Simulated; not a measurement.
Crystal: Al2O3.

```
Al O
1.0
     1.50084    0.86651    5.76671
    -1.50084    0.86651    5.76671
     0.00000   -1.73302    5.76671
Al O
2 3
Direct
  0.30674 0.30674 0.30674
  0.80706 0.80706 0.80706
  0.19349 0.19349 0.19349
  0.41788 0.41788 0.41788
  0.97183 0.97183 0.97183
```

Measurements of this composition are mostly on another form, of space group No. 167.

```yaml
Program: an electronic-structure code
Task: relaxation of cell and atoms
Functional: revPBE
Potentials_or_basis: built-in PAW
Cutoff: "420 eV (not typed: the program's choice for these potentials)"
k_mesh: 10 × 10 × 10
Occupations: fermi-dirac, width 0.05 eV
Spin: no spin polarisation
```

At the start: volume 9.00 Å³/atom.

Question: Where does the relaxation end?

Answer: It ends after 8 steps and the volume is 9.46 Å³/atom (+5.2 %); space group R3m (No. 160, to 0.05 Å).

The path:
| step | energy change (eV) | largest force (eV/Å) | volume (Å³) |
| --- | --- | --- | --- |
| 1 | 0.0000 | 0.1038 | 45.00 |
| 2 | -0.0487 | 0.0242 | 46.01 |
| 3 | -0.0652 | 0.0397 | 47.14 |
| 4 | -0.0650 | 0.0083 | 47.21 |
| 5 | -0.0650 | 0.0045 | 47.20 |
| 6 | -0.0788 | 0.0045 | 47.20 |
| 7 | -0.0784 | 0.0018 | 47.32 |
| 8 | -0.0791 | 0.0018 | 47.32 |

Final structure:
```cif
data_structure
_symmetry_space_group_name_H-M 'P 1'
_symmetry_Int_Tables_number 1
_cell_length_a 6.1316
_cell_length_b 6.1316
_cell_length_c 6.1316
_cell_angle_alpha 28.805
_cell_angle_beta 28.805
_cell_angle_gamma 28.805
_cell_volume 47.32
loop_
_atom_site_label
_atom_site_type_symbol
_atom_site_fract_x
_atom_site_fract_y
_atom_site_fract_z
_atom_site_occupancy
Al1 Al 0.30688 0.30688 0.30688 1
Al2 Al 0.80708 0.80708 0.80708 1
O1 O 0.19341 0.19341 0.19341 1
O2 O 0.41787 0.41787 0.41787 1
O3 O 0.97176 0.97176 0.97176 1
```

Caveat: the plane-wave basis is chosen anew once the cell has moved, so the energies of steps on either side of that aren't comparable; the pressure holds a Pulay correction of +0.7 GPa for the finite cutoff; the PAW data sets come from PBE, with cores solved anew for the run's functional, which leaves a small shift of forces and pressure.

Timing: the revPBE cell relaxation behind this (5 atoms in its input) took 40 s of wall time on 2 threads of Arm Neoverse V1, with a peak memory of 0.4 GiB. The command was `dft run input.yaml --threads 2 --pin off --max-ram 5632MiB --backend cpu --events-out ev --progress --plain --runs-dir out`. The host was shared, and the program was a development build.
